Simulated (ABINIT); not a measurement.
The system is TiS2.

```
CELL_PARAMETERS angstrom
3.41200 0.00000 0.00000
-1.70600 2.95488 0.00000
0.00000 0.00000 5.69500
ATOMIC_POSITIONS crystal
Ti 0.00000 0.00000 0.00000
S 0.66667 0.33333 0.75000
S 0.33333 0.66667 0.25000
```

Base run:

| Quantity | Value |
| --- | --- |
| Program | ABINIT 10.8.3 (patched build) |
| Functional | AM05 |
| Potentials or basis | JTH PAW PBE v2.0 |
| Cutoff | 544 eV |
| k mesh | 9 × 9 × 5 |
| Occupations | fermi-dirac, width 0.05 eV |
| Spin | no spin polarisation |

Its results: band gap on the k mesh none (metal or under the smearing width); pressure -3.1 GPa; largest force 0.337 eV/Å.

Q: After a change of settings the same cell gave: band gap on the k mesh none (metal or under the smearing width); pressure -4.5 GPa; largest force 0.277 eV/Å. Which change was it?
A. functional from AM05 to PBEsol; k mesh from 9 × 9 × 5 to 7 × 7 × 4
B. functional from AM05 to PBE; k mesh from 9 × 9 × 5 to 12 × 12 × 6
C. functional from AM05 to PBEsol
D. functional from AM05 to SOGGA

A: D.

Caveats: the PAW data sets were made with another functional, which shifts forces and pressure a little.

Cost: 8 timed runs behind this (inputs of 3 atoms) took 47 s to 2.5 min of wall time each (median 2.2 min), on one thread of Arm Neoverse V1. For example: PBEsol single point, 47 s; SOGGA band structure, 2.3 min; PBE single point, 2.4 min; PBEsol band structure, 2.5 min. This isn't a like-for-like benchmark. The hosts were shared with other jobs.
